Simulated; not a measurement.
# CrB4 (Immm): reference runs

Aim: a first look at CrB4 with PBEsol, on the cell as given and on a disturbed one.

Program: an electronic-structure code. These are calculated values, not measurements. Logs are shortened: lines on timing, memory, paths and dates and some standing lists are left out, and cuts for length are marked.

### 1 The structure

The structure is orthorhombic, space group Immm (No. 71). Conventional cell: a = 2.872 Å, b = 4.748 Å, c = 5.486 Å, α = 90.00°, β = 90.00°, γ = 90.00°. Cr (site symmetry mmm) is surrounded by 12 B at 2.10 to 2.22 Å. B (site symmetry m) has 4 B at 1.71 to 1.85 Å as nearest neighbours.

### 2 Single point, PBEsol, collinear spin, ferromagnetic start

Contents of input.yaml:

```yaml
crystal:
  lattice:
    - [-1.43585, 2.3741, 2.7428]
    - [1.43585, -2.3741, 2.7428]
    - [1.43585, 2.3741, -2.7428]
  atoms:
    - { symbol: Cr, position: [0.0, 0.0, 0.0], spin: 3.0 }
    - { symbol: B, position: [0.5374, 0.3441, 0.1933] }
    - { symbol: B, position: [0.4626, 0.6559, 0.8067] }
    - { symbol: B, position: [0.8492, 0.6559, 0.1933] }
    - { symbol: B, position: [0.1508, 0.3441, 0.8067] }
hamiltonian:
  xc: pbesol
  pseudopotentials: { kind: paw }
magnetization:
  spin_polarized: true
kpoints:
  mp_grid: { grid: [11, 11, 11] }
scf:
  occupations: { method: fermi_dirac, width: 0.05 }
output:
  forces: true
  stress: true
  eigenvalues: true
```

Potentials or basis: built-in PAW.

Command:

```
> dft run input.yaml --threads 2 --pin off --max-ram 5632MiB --backend cpu --events-out ev --progress --plain --runs-dir out
```

Log:

```text
Warning: RAYON_NUM_THREADS=2 ignored (pool sized by the plan → 2); use --threads N
Engine: dft, x86_64-unknown-linux-gnu
Pseudopotentials: kind: paw
Pseudopotential: Cr, paw, valence charge 14, recommended cutoff 420 eV (normal), Cr.paw
Pseudopotential: B, paw, valence charge 3, recommended cutoff 420 eV (normal), B.paw
Functional definition: PBEsol
  exchange = pbesol_x
  correlation = pbesol_c
Crystal: 5 atoms, lattice volume = 37.399 Å³
Basis set: ecut = 420 eV, 747 PW (Γ), exchange–correlation on 54×54×54 points (8 copies of the dense FFT grid, shifted against one another)
Bands: 20, of which v1, the nominal top of the filled ones, is band 13 counted from 1 (12 counted from 0)
Symmetry: 8 space group operations
Space group: Immm (ITA 71), of the structure as read, at distance tolerance 3.3e-5 Å
Magnetic group: BNS 71.533 (UNI 631), of the structure as read, at distance tolerance 3.3e-5 Å
k-points: 216 of 1331
Non-local potential: Cr, projectors of the file, l = 0: 3, l = 1: 2, l = 2: 3, l = 3: 1
Non-local potential: B, projectors of the file, l = 0: 2, l = 1: 2, l = 2: 1
PAW form: soft (Blöchl's): semilocal exchange-correlation on the pseudo side does not see the compensation charge
PAW frozen core: Cr, regenerated for the run's functional, and the local potential with it (the file was generated under x = pbe(κ = 0.804, μ = 0.2195149727645171), c = pbe(β = 0.06672455060314922))
PAW frozen core: B, regenerated for the run's functional, and the local potential with it (the file was generated under x = pbe(κ = 0.804, μ = 0.2195149727645171), c = pbe(β = 0.06672455060314922))
PAW one-centre angular grid: Cr, 590 points (default); XC on 64 Gauss nodes
PAW one-centre angular grid: B, 110 points (default); XC on 64 Gauss nodes
Initial density: superposition of atomic densities (chi_scale 0.1, normalization cell)
Starting moments: Σ|m| = 3 μB on 1 of 5 sites
Initial wavefunctions: pseudopotential atomic-orbital guess
Functional: x = pbesol(κ = 0.804, μ = 0.12345679012345678), c = pbesol(β = 0.046)
SCF iter   1: F=—  HF=-3968.706508 eV  |F-HF|=—  |Δ(HF+E_count)|=         —  Δρ=2.35e-1 (↑2.35e-1 ↓5.75e-2)  dr2=2.52e1  dr2_m=5.12e0  M=0.110 μB ∫|m|=0.356 μB  β_m=0.30  ethr=3.10e-3  ⟨swp⟩=6.0  Hψ=39145  notcnv=0
Mixer restart at iter 1: flushing history
preconditioner: auto → Kerker (q_TF=auto, 2.568 Å⁻¹)  [metal: Δε(μ)=0.003 eV  Ē_g=10.946 eV  σ=0.050 eV  W_gap=0.02  n_scr=14 (ndim 8)  ℏωp=25.8 eV  f_vac=0.000  D(μ)=0.63/eV (n_scr^D=0)]
spin=Collinear: Kerker preconditioning applied to the charge; magnetization (m = ρ↑ − ρ↓) channel mixes plain (no charge-response kernel on spin).
SCF iter   2: F=—  HF=-3963.353225 eV  |F-HF|=—  |Δ(HF+E_count)|=    5.35e0  Δρ=1.33e-1 (↑1.33e-1 ↓5.81e-2)  dr2=5.50e0  dr2_m=2.64e0  M=0.093 μB ∫|m|=0.270 μB  β_m=0.46  ethr=3.10e-3  ⟨swp⟩=3.0  Hψ=22026  notcnv=0  defer=827
[... 13 lines left out ...]
SCF converged after 12 iterations
Magnetization: 0.0000 μB (13.0000 up, 13.0000 down)
Absolute magnetization: 0.0000 μB (∫|ρ↑−ρ↓|, with the PAW one-centre terms)
Spin contamination: 0.0000 ħ² per cell (⟨S²⟩ above its minimum at these occupations)
Per-site moments (μB) at R_I (Å): [(3.593165199536124e-8, 0.8658001840691097), (4.739875678004e-9, 0.705544158), (4.739875662089464e-9, 0.705544158), (4.739875713186205e-9, 0.705544158), (4.739875653217333e-9, 0.705544158)]
Free energy (F): -3961.561429 eV
Harris-Foulkes:  -3961.561429 eV  (|F-HF|=2.43e-10)
Internal energy: -3961.557655 eV  (E = F + TS)
E sigma→0 (E₀):  -3961.559542 eV
Entropy (-TS):   -0.003774 eV (-0.755 meV/atom)
Fermi energy:    13.520277 eV
--- Per-component energies (eV) ---
  E_band       = -146.810885
  E_kinetic    = 541.620834
  E_local      = -1797.715725  (includes V_loc(G=0)·N_el)
  E_nonlocal   = 125.115205
  E_hartree    = 783.889687
  E_xc         = -269.332776
  E_vxc        = -333.707310  (∫ρ·V_xc dr)
  E_paw        = -1469.105940  (= ΣΔE_a)
  E_vpaw       = -249.904425  (= ΣTr[D̂ρ^β])
  E_aug_tail   = 0.000355  (compensation charges beyond the density's cutoff)
  E_ewald      = -1876.248138
  E_core_change = 0.218843  (= ΣΔE_core)
  E_smearing   = -0.003774  (= −TS)
  E_closure    = 0.000000  (closes the sum)
  Σ components = -3961.561429   (vs F -3961.561429, Δ=0.00e0)
--- Forces (eV/Å), atoms counted from 1 ---
  atom   1  Cr    -0.00000000    -0.00000000     0.00000000
  atom   2  B      0.00000000     0.26816947    -0.39836680
  atom   3  B     -0.00000000    -0.26816947     0.39836680
  atom   4  B     -0.00000000     0.26816947     0.39836680
  atom   5  B      0.00000000    -0.26816947    -0.39836680
  max |Σ_I F_I| component: 5.55e-17 eV/Å
--- Stress (GPa, compression-positive) ---
      -10.814739       0.000000       0.000000
        0.000000      -6.610961      -0.000000
        0.000000      -0.000000      -4.304011
  P = ⅓ Tr σ = -7.2432 GPa (-72.432 kbar)
--- Band table (eV; the first three rows and the last of 432) ---
  k-point 0 ↑: bands = ["-57.8132", "-29.3260", "-29.3160", "-29.3071", "-0.9759", "5.5717", "7.6325", "8.4493", "8.6001", "9.0175", "10.9393", "11.2144", "12.7626", "16.7732", "17.5580", "17.6083", "17.9569", "18.4566", "18.4813", "19.6785"]
  k-point 1 ↑: bands = ["-57.8119", "-29.3301", "-29.3245", "-29.3061", "-0.8046", "5.5332", "7.2537", "8.6780", "8.6990", "9.3898", "10.8038", "10.8948", "12.5626", "16.4974", "17.0512", "17.1173", "17.4951", "18.7189", "18.9843", "19.9825"]
  k-point 2 ↑: bands = ["-57.8084", "-29.3677", "-29.3207", "-29.3034", "-0.3007", "5.4890", "6.6518", "8.8636", "9.3571", "9.7971", "10.0819", "10.3468", "12.2080", "15.6734", "16.2370", "16.8434", "17.0246", "18.9396", "19.8819", "20.1982"]
  k-point 215 ↓: bands = ["-57.8113", "-29.3332", "-29.3324", "-29.3187", "2.5840", "3.0015", "4.2343", "5.5736", "10.0041", "11.7655", "12.1353", "12.2609", "13.3777", "14.1312", "14.2415", "16.1946", "16.5524", "22.2724", "23.1544", "23.2979"]
```

Run time: 19 s. Hardware: 2 threads of Intel Xeon Platinum 8488C (Sapphire Rapids), shared host; peak memory 0.56 GiB.

What came out:

```
Free energy            : -3961.5614 eV
Pressure               : -7.2 GPa
Largest force          : 0.480 eV/Å
Band gap on the k mesh : none (metal or under the smearing width)
Net moment             : 0.00 μB per cell
Absolute moment        : 0.00 μB per cell
```

Forces on the atoms (eV/Å):
```
Cr   0.000  0.000  0.000
B    0.000  0.268 -0.398
B    0.000 -0.268  0.398
B    0.000  0.268  0.398
B    0.000 -0.268 -0.398
```

Caveat: the starting moments collapsed, and a magnetic state may lie lower; the PAW data sets come from PBE, with cores solved anew for the run's functional, which leaves a small shift of forces and pressure; the starting moments weren't kept.

### 3 Single point, PBEsol, collinear spin, ferromagnetic start (atoms moved at random, drawn with an rms of 0.05 Å)

Contents of input.yaml:

```yaml
crystal:
  lattice:
    - [-1.43585, 2.3741, 2.7428]
    - [1.43585, -2.3741, 2.7428]
    - [1.43585, 2.3741, -2.7428]
  atoms:
    - { symbol: Cr, position: [0.001861, -0.003096, 0.006588], spin: 3.0 }
    - { symbol: B, position: [0.533073, 0.335047, 0.18778] }
    - { symbol: B, position: [0.461411, 0.674073, 0.826332] }
    - { symbol: B, position: [0.835957, 0.659095, 0.180924] }
    - { symbol: B, position: [0.153988, 0.340862, 0.793435] }
hamiltonian:
  xc: pbesol
  pseudopotentials: { kind: paw }
magnetization:
  spin_polarized: true
kpoints:
  mp_grid: { grid: [11, 11, 11] }
scf:
  occupations: { method: fermi_dirac, width: 0.05 }
output:
  forces: true
  stress: true
  eigenvalues: true
```

Potentials or basis: built-in PAW.

Command:

```
> dft run input.yaml --threads 2 --pin off --max-ram 5632MiB --backend cpu --events-out ev --progress --plain --runs-dir out
```

Log:

```text
Warning: RAYON_NUM_THREADS=2 ignored (pool sized by the plan → 2); use --threads N
[... 7 set-up lines as earlier in the session ...]
Crystal: 5 atoms, lattice volume = 37.399 Å³
Basis set: ecut = 420 eV, 747 PW (Γ), exchange–correlation on 54×54×54 points (8 copies of the dense FFT grid, shifted against one another)
Bands: 20, of which v1, the nominal top of the filled ones, is band 13 counted from 1 (12 counted from 0)
Symmetry: 1 space group operations
Space group: P1 (ITA 1), of the structure as read, at distance tolerance 3.3e-5 Å
[... 56 lines left out ...]
  E_closure    = 0.000000  (closes the sum)
  Σ components = -3961.426941   (vs F -3961.426941, Δ=0.00e0)
--- Forces (eV/Å), atoms counted from 1 ---
  atom   1  Cr     0.02895841    -0.83088511     0.77396968
  atom   2  B      0.44369890     0.17989268     0.10720656
  atom   3  B     -0.70962665    -0.71222222     0.80290093
  atom   4  B     -0.18456262     1.33027169    -0.22120007
  atom   5  B      0.42153094     0.03295399    -1.46288712
  max |Σ_I F_I| component: 1.10e-5 eV/Å
--- Stress (GPa, compression-positive) ---
      -11.141030      -0.415844       1.444428
       -0.415844      -4.159004      -1.913591
        1.444428      -1.913591      -2.383391
  P = ⅓ Tr σ = -5.8945 GPa (-58.945 kbar)
--- Band table (eV; the first three rows and the last of 1332) ---
  k-point 0 ↑: bands = ["-57.8076", "-29.3403", "-29.3056", "-29.2881", "-0.9982", "5.6147", "7.6193", "8.3026", "8.6214", "8.9074", "10.9937", "11.2959", "12.7332", "16.7531", "17.3586", "17.5569", "18.0537", "18.4005", "18.6045", "19.9114"]
  k-point 1 ↑: bands = ["-57.8063", "-29.3437", "-29.3077", "-29.2942", "-0.8280", "5.5695", "7.2361", "8.4997", "8.7530", "9.2801", "10.8334", "11.0055", "12.5436", "16.4901", "16.9599", "17.0433", "17.5712", "18.6580", "19.0609", "20.1984"]
  k-point 2 ↑: bands = ["-57.8028", "-29.3653", "-29.3155", "-29.2959", "-0.3277", "5.5132", "6.6376", "8.7824", "9.3017", "9.6580", "10.1778", "10.4311", "12.2094", "15.6949", "16.2098", "16.8229", "16.9901", "18.8876", "19.9116", "20.3924"]
  k-point 665 ↓: bands = ["-57.8026", "-29.3688", "-29.3198", "-29.2953", "0.7080", "3.2301", "7.3098", "8.0364", "9.5198", "10.1924", "10.4330", "10.8068", "12.6531", "14.4765", "16.0050", "16.5161", "17.0581", "19.8323", "20.4137", "22.1080"]
```

Run time: 92 s. Hardware: 2 threads of Intel Xeon Platinum 8488C (Sapphire Rapids), shared host; peak memory 1.2 GiB.

What came out:

| Item | Value |
| --- | --- |
| Free energy | -3961.4269 eV |
| Pressure | -5.9 GPa |
| Largest force | 1.523 eV/Å |
| Band gap on the k mesh | none (metal or under the smearing width) |
| Net moment | 0.00 μB per cell |
| Absolute moment | 0.00 μB per cell |

Forces on the atoms (eV/Å):
```
Cr   0.029 -0.831  0.774
B    0.444  0.180  0.107
B   -0.710 -0.712  0.803
B   -0.185  1.330 -0.221
B    0.422  0.033 -1.463
```

Caveat: the starting moments collapsed, and a magnetic state may lie lower; the PAW data sets come from PBE, with cores solved anew for the run's functional, which leaves a small shift of forces and pressure; the starting moments weren't kept.
